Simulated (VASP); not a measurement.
## CsI under changes of volume

One of the cells (60.742 Å³/atom); the others are scaled copies at fixed shape and fractional positions:

```
Cs I
1.0
     0.00000    3.93094    3.93094
     3.93094    0.00000    3.93094
     3.93094    3.93094    0.00000
Cs I
1 1
Direct
  0.00000 0.00000 0.00000
  0.50000 0.50000 0.50000
```

The cell comes from a database or a generator and needn't be the stable form of this composition.

* Program: VASP 6.6.1
* Functional: PBE
* Potentials or basis: VASP PAW PBE potentials, release 64 (Cs_sv, I)
* Cutoff: 520 eV
* k mesh: 6 × 6 × 6
* Occupations: fermi-dirac, width 0.05 eV
* Spin: no spin polarisation

| volume (Å³/atom) | energy over the lowest point (meV/atom) | pressure (GPa) | gap on the mesh (eV) |
| --- | --- | --- | --- |
| 55.978 | ? | ? | ? |
| 57.169 | 6.19 | 0.6 | 3.98 |
| 58.360 | 2.66 | 0.4 | 3.94 |
| 60.742 | 0.00 | 0.0 | 3.85 |
| 61.933 | 0.55 | -0.2 | 3.82 |
| 63.124 | 2.16 | -0.3 | 3.78 |

What does the run at 55.978 Å³/atom give?

Energy over the lowest point 11.45 meV/atom; pressure 0.8 GPa; gap on the mesh 4.03 eV.

Worked out: A Birch-Murnaghan fit of order 3 (a polynomial in V^(-2/3)) to the other rows has its minimum at 60.77 Å³/atom with B0 = V·E''(V) = 8.2 GPa and B' = 5.1. It gives 11.44 meV/atom at 55.978 Å³/atom, against the run's 11.45, and -dE/dV = 0.8 GPa, against 0.8. A straight line through the other rows of the gap, of slope -2.02 eV per unit of ln V (its deformation potential), extrapolates to 4.02 eV, against the run's 4.03.

Energies are extrapolated to zero smearing.

Caveats: spin-orbit coupling is left out, which moves the levels of the heavy elements.

Timing: 6 timed runs behind this (PBE equation of state; inputs of 2 atoms) took 32 to 48 s of wall time each (median 42 s), on one MPI rank of Intel Xeon Platinum 8488C (Sapphire Rapids). Launch command: `mpirun -np 1 vasp_std > vasp.out`. The hosts were shared, so the times are rough.
